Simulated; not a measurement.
LiPt: 30 steps of 1.5 fs from 800 K

All numbers below come from DFT, r2SCAN, all-electron LAPW, scalar-relativistic.

Command: `dft run input.yaml --threads 2 --pin off --max-ram 4096MiB --backend cpu --events-out ev --progress --plain --runs-dir out` The run took 17 min on 2 threads of Intel(R) Xeon(R) 6975P-C (Granite Rapids) (shared host), peak memory 1 GiB.

```yaml
crystal:
  lattice:
    - [5.456, 0.0, 0.0]
    - [-1.364, 2.3625173015, 0.0]
    - [0.0, 0.0, 4.226]
  atoms:
    - { symbol: Li, position: [0.0, 0.0, 0.5] }
    - { symbol: Li, position: [0.5, 0.0, 0.5] }
    - { symbol: Pt, position: [0.3333333334, 0.3333333333, 0.0] }
    - { symbol: Pt, position: [0.8333333334, 0.3333333333, 0.0] }
kpoints:
  mp_grid: { grid: [4, 8, 5] }
scf:
  occupations: { method: fermi_dirac, width: 0.08 }
hamiltonian:
  xc: r2scan
  pseudopotentials: { kind: all_electron, lapw: { basis_error: 0.001 } }
output:
  forces: true
  stress: true
md:
  timestep: 1.5
  n_steps: 30
  ensemble: nve
  temperature: 800
  initial_velocities: maxwell_boltzmann
  seed: 33336
```

Spin–orbit coupling is left out, though it moves levels of the heavy atoms by tenths of an eV or more.

The geometry is COD entry 1523302, unchecked; take it as a test cell.

Each frame lists Cartesian positions (Å) and forces (eV/Å). Free energies count from the first step, -1002443.0894 eV.

Step 0 (t = 0.0 fs): E = 0.0 meV, T = 800 K, conserved energy 0.0 meV

```
Li    0.0000    0.0000    2.1130     0.000   0.000   0.000
Li    2.7280    0.0000    2.1130     0.000   0.000   0.000
Pt    1.3640    0.7875    0.0000     0.000   0.000   0.000
Pt    4.0920    0.7875    0.0000     0.000   0.000   0.000
```

Step 1 (t = 1.5 fs): E = +3.2 meV, T = 792 K, conserved energy 0.0 meV

```
Li    0.0218   -0.0030    2.1366    -0.059  -0.014  -0.100
Li    2.7291   -0.0011    2.0885     0.035   0.018   0.105
Pt    1.3647    0.7893    0.0010    -0.010  -0.015  -0.043
Pt    4.0905    0.7859   -0.0009     0.033   0.012   0.038
```

Step 2 (t = 3.0 fs): E = +12.5 meV, T = 768 K, conserved energy 0.0 meV

```
Li    0.0435   -0.0061    2.1600    -0.116  -0.029  -0.198
Li    2.7304   -0.0021    2.0642     0.069   0.035   0.209
Pt    1.3654    0.7910    0.0019    -0.019  -0.030  -0.083
Pt    4.0889    0.7843   -0.0019     0.066   0.024   0.072
```

Step 3 (t = 4.5 fs): E = +27.6 meV, T = 729 K, conserved energy +0.1 meV

```
Li    0.0648   -0.0092    2.1827    -0.172  -0.043  -0.295
Li    2.7319   -0.0031    2.0407     0.102   0.052   0.312
Pt    1.3661    0.7928    0.0029    -0.030  -0.045  -0.118
Pt    4.0874    0.7827   -0.0028     0.100   0.037   0.100
```

Step 4 (t = 6.0 fs): E = +47.6 meV, T = 678 K, conserved energy +0.2 meV

```
Li    0.0855   -0.0125    2.2045    -0.225  -0.057  -0.388
Li    2.7336   -0.0038    2.0181     0.132   0.067   0.414
Pt    1.3668    0.7945    0.0038    -0.041  -0.060  -0.149
Pt    4.0859    0.7811   -0.0037     0.133   0.051   0.124
```

Step 5 (t = 7.5 fs): E = +71.6 meV, T = 616 K, conserved energy +0.2 meV

```
Li    0.1056   -0.0160    2.2250    -0.274  -0.071  -0.478
Li    2.7358   -0.0044    1.9968     0.159   0.081   0.511
Pt    1.3675    0.7963    0.0047    -0.052  -0.075  -0.177
Pt    4.0844    0.7795   -0.0046     0.167   0.065   0.143
```

Step 6 (t = 9.0 fs): E = +98.3 meV, T = 547 K, conserved energy +0.3 meV

```
Li    0.1248   -0.0196    2.2441    -0.320  -0.083  -0.563
Li    2.7385   -0.0047    1.9771     0.182   0.093   0.604
Pt    1.3682    0.7980    0.0056    -0.064  -0.090  -0.199
Pt    4.0829    0.7779   -0.0055     0.202   0.080   0.158
```

Step 7 (t = 10.5 fs): E = +126.5 meV, T = 475 K, conserved energy +0.4 meV

```
Li    0.1430   -0.0236    2.2614    -0.360  -0.093  -0.641
Li    2.7418   -0.0047    1.9593     0.200   0.102   0.690
Pt    1.3689    0.7997    0.0065    -0.077  -0.105  -0.218
Pt    4.0815    0.7763   -0.0063     0.237   0.096   0.169
```

Step 8 (t = 12.0 fs): E = +154.6 meV, T = 403 K, conserved energy +0.5 meV

```
Li    0.1601   -0.0278    2.2767    -0.395  -0.101  -0.713
Li    2.7457   -0.0044    1.9437     0.214   0.110   0.768
Pt    1.3696    0.8015    0.0074    -0.091  -0.120  -0.232
Pt    4.0801    0.7747   -0.0072     0.273   0.112   0.176
```

Step 9 (t = 13.5 fs): E = +181.1 meV, T = 335 K, conserved energy +0.6 meV

```
Li    0.1759   -0.0324    2.2898    -0.424  -0.107  -0.775
Li    2.7503   -0.0037    1.9305     0.222   0.114   0.836
Pt    1.3703    0.8032    0.0082    -0.107  -0.136  -0.241
Pt    4.0787    0.7731   -0.0080     0.308   0.129   0.180
```

Step 10 (t = 15.0 fs): E = +204.6 meV, T = 274 K, conserved energy +0.7 meV

```
Li    0.1904   -0.0372    2.3005    -0.446  -0.111  -0.826
Li    2.7555   -0.0027    1.9198     0.226   0.116   0.893
Pt    1.3709    0.8049    0.0090    -0.123  -0.152  -0.247
Pt    4.0773    0.7716   -0.0088     0.344   0.147   0.180
```

Step 11 (t = 16.5 fs): E = +223.9 meV, T = 225 K, conserved energy +0.7 meV

```
Li    0.2035   -0.0425    2.3086    -0.462  -0.111  -0.866
Li    2.7615   -0.0014    1.9120     0.224   0.115   0.937
Pt    1.3716    0.8065    0.0098    -0.140  -0.170  -0.249
Pt    4.0760    0.7700   -0.0096     0.379   0.165   0.178
```

Step 12 (t = 18.0 fs): E = +237.9 meV, T = 189 K, conserved energy +0.8 meV

```
Li    0.2152   -0.0480    2.3139    -0.471  -0.108  -0.893
Li    2.7681    0.0004    1.9071     0.217   0.112   0.967
Pt    1.3722    0.8082    0.0105    -0.159  -0.188  -0.248
Pt    4.0747    0.7685   -0.0103     0.413   0.184   0.174
```

Step 13 (t = 19.5 fs): E = +246.0 meV, T = 168 K, conserved energy +0.8 meV

```
Li    0.2254   -0.0540    2.3165    -0.473  -0.102  -0.906
Li    2.7755    0.0024    1.9053     0.206   0.105   0.981
Pt    1.3728    0.8098    0.0112    -0.179  -0.207  -0.244
Pt    4.0735    0.7670   -0.0111     0.446   0.204   0.169
```

Step 14 (t = 21.0 fs): E = +247.9 meV, T = 163 K, conserved energy +0.8 meV

```
Li    0.2341   -0.0602    2.3162    -0.468  -0.093  -0.905
Li    2.7835    0.0048    1.9064     0.190   0.095   0.980
Pt    1.3734    0.8114    0.0119    -0.200  -0.227  -0.238
Pt    4.0723    0.7656   -0.0118     0.478   0.225   0.163
```

Step 15 (t = 22.5 fs): E = +243.6 meV, T = 174 K, conserved energy +0.7 meV

```
Li    0.2413   -0.0667    2.3131    -0.456  -0.081  -0.889
Li    2.7920    0.0075    1.9107     0.170   0.083   0.962
Pt    1.3740    0.8130    0.0126    -0.222  -0.248  -0.230
Pt    4.0712    0.7641   -0.0125     0.509   0.246   0.157
```

Step 16 (t = 24.0 fs): E = +233.8 meV, T = 199 K, conserved energy +0.7 meV

```
Li    0.2471   -0.0735    2.3073    -0.439  -0.065  -0.860
Li    2.8011    0.0105    1.9180     0.146   0.068   0.929
Pt    1.3745    0.8145    0.0132    -0.245  -0.270  -0.220
Pt    4.0701    0.7627   -0.0132     0.537   0.268   0.151
```

Step 17 (t = 25.5 fs): E = +219.1 meV, T = 237 K, conserved energy +0.6 meV

```
Li    0.2516   -0.0805    2.2987    -0.415  -0.047  -0.818
Li    2.8107    0.0137    1.9282     0.119   0.051   0.881
Pt    1.3750    0.8161    0.0138    -0.268  -0.293  -0.209
Pt    4.0691    0.7613   -0.0139     0.565   0.289   0.146
```

Step 18 (t = 27.0 fs): E = +200.9 meV, T = 283 K, conserved energy +0.5 meV

```
Li    0.2547   -0.0876    2.2876    -0.387  -0.027  -0.765
Li    2.8207    0.0170    1.9411     0.087   0.031   0.819
Pt    1.3755    0.8176    0.0144    -0.291  -0.316  -0.197
Pt    4.0681    0.7600   -0.0145     0.590   0.312   0.143
```

Step 19 (t = 28.5 fs): E = +180.5 meV, T = 336 K, conserved energy +0.4 meV

```
Li    0.2567   -0.0948    2.2741    -0.355  -0.004  -0.701
Li    2.8309    0.0205    1.9566     0.053   0.009   0.745
Pt    1.3760    0.8190    0.0150    -0.313  -0.339  -0.185
Pt    4.0672    0.7586   -0.0152     0.614   0.334   0.141
```

Step 20 (t = 30.0 fs): E = +159.3 meV, T = 390 K, conserved energy +0.4 meV

```
Li    0.2575   -0.1021    2.2583    -0.319   0.020  -0.629
Li    2.8413    0.0239    1.9744     0.016  -0.014   0.659
Pt    1.3764    0.8204    0.0155    -0.334  -0.362  -0.172
Pt    4.0664    0.7574   -0.0158     0.637   0.357   0.142
```

Step 21 (t = 31.5 fs): E = +138.8 meV, T = 443 K, conserved energy +0.3 meV

```
Li    0.2573   -0.1092    2.2407    -0.281   0.045  -0.549
Li    2.8517    0.0273    1.9943    -0.024  -0.039   0.563
Pt    1.3768    0.8218    0.0161    -0.355  -0.385  -0.159
Pt    4.0657    0.7561   -0.0164     0.659   0.379   0.145
```

Step 22 (t = 33.0 fs): E = +120.5 meV, T = 490 K, conserved energy +0.2 meV

```
Li    0.2563   -0.1163    2.2213    -0.241   0.071  -0.464
Li    2.8620    0.0306    2.0160    -0.065  -0.066   0.459
Pt    1.3771    0.8232    0.0166    -0.374  -0.407  -0.147
Pt    4.0650    0.7549   -0.0170     0.681   0.401   0.151
```

Step 23 (t = 34.5 fs): E = +105.4 meV, T = 529 K, conserved energy +0.1 meV

```
Li    0.2545   -0.1231    2.2004    -0.201   0.097  -0.374
Li    2.8722    0.0337    2.0390    -0.109  -0.092   0.348
Pt    1.3774    0.8244    0.0171    -0.392  -0.429  -0.134
Pt    4.0644    0.7537   -0.0175     0.702   0.424   0.160
```

Step 24 (t = 36.0 fs): E = +94.7 meV, T = 556 K, conserved energy +0.1 meV

```
Li    0.2521   -0.1295    2.1784    -0.162   0.123  -0.281
Li    2.8820    0.0365    2.0632    -0.154  -0.120   0.232
Pt    1.3777    0.8257    0.0175    -0.408  -0.449  -0.122
Pt    4.0639    0.7526   -0.0181     0.724   0.446   0.171
```

Step 25 (t = 37.5 fs): E = +89.1 meV, T = 571 K, conserved energy +0.1 meV

```
Li    0.2491   -0.1357    2.1555    -0.124   0.147  -0.186
Li    2.8913    0.0390    2.0881    -0.199  -0.146   0.112
Pt    1.3779    0.8269    0.0180    -0.422  -0.469  -0.110
Pt    4.0634    0.7516   -0.0186     0.745   0.468   0.184
```

Step 26 (t = 39.0 fs): E = +88.8 meV, T = 571 K, conserved energy 0.0 meV

```
Li    0.2458   -0.1413    2.1320    -0.088   0.170  -0.090
Li    2.9000    0.0409    2.1134    -0.244  -0.172  -0.011
Pt    1.3781    0.8280    0.0185    -0.434  -0.487  -0.098
Pt    4.0631    0.7506   -0.0192     0.767   0.489   0.199
```

Step 27 (t = 40.5 fs): E = +94.1 meV, T = 558 K, conserved energy +0.1 meV

```
Li    0.2422   -0.1464    2.1083    -0.056   0.191   0.006
Li    2.9080    0.0424    2.1386    -0.288  -0.197  -0.134
Pt    1.3782    0.8291    0.0189    -0.445  -0.505  -0.087
Pt    4.0628    0.7496   -0.0197     0.789   0.510   0.216
```

Step 28 (t = 42.0 fs): E = +104.7 meV, T = 531 K, conserved energy +0.1 meV

```
Li    0.2384   -0.1510    2.0846    -0.028   0.209   0.101
Li    2.9150    0.0432    2.1634    -0.330  -0.219  -0.258
Pt    1.3782    0.8301    0.0193    -0.453  -0.521  -0.077
Pt    4.0626    0.7487   -0.0201     0.811   0.531   0.233
```

Step 29 (t = 43.5 fs): E = +119.9 meV, T = 491 K, conserved energy +0.2 meV

```
Li    0.2346   -0.1548    2.0611    -0.004   0.224   0.196
Li    2.9210    0.0433    2.1874    -0.369  -0.239  -0.379
Pt    1.3783    0.8311    0.0198    -0.459  -0.536  -0.067
Pt    4.0625    0.7479   -0.0206     0.832   0.550   0.250
```

Step 30 (t = 45.0 fs): E = +138.9 meV, T = 443 K, conserved energy +0.2 meV

```
Li    0.2307   -0.1580    2.0383     0.015   0.237   0.289
Li    2.9259    0.0427    2.2102    -0.404  -0.255  -0.497
Pt    1.3782    0.8320    0.0202    -0.463  -0.550  -0.057
Pt    4.0625    0.7471   -0.0210     0.852   0.568   0.266
```

(1) What is the mean temperature over the last 16 frames?

## Answers

(1) 425 K; so short a run of so small a cell isn't equilibrated.
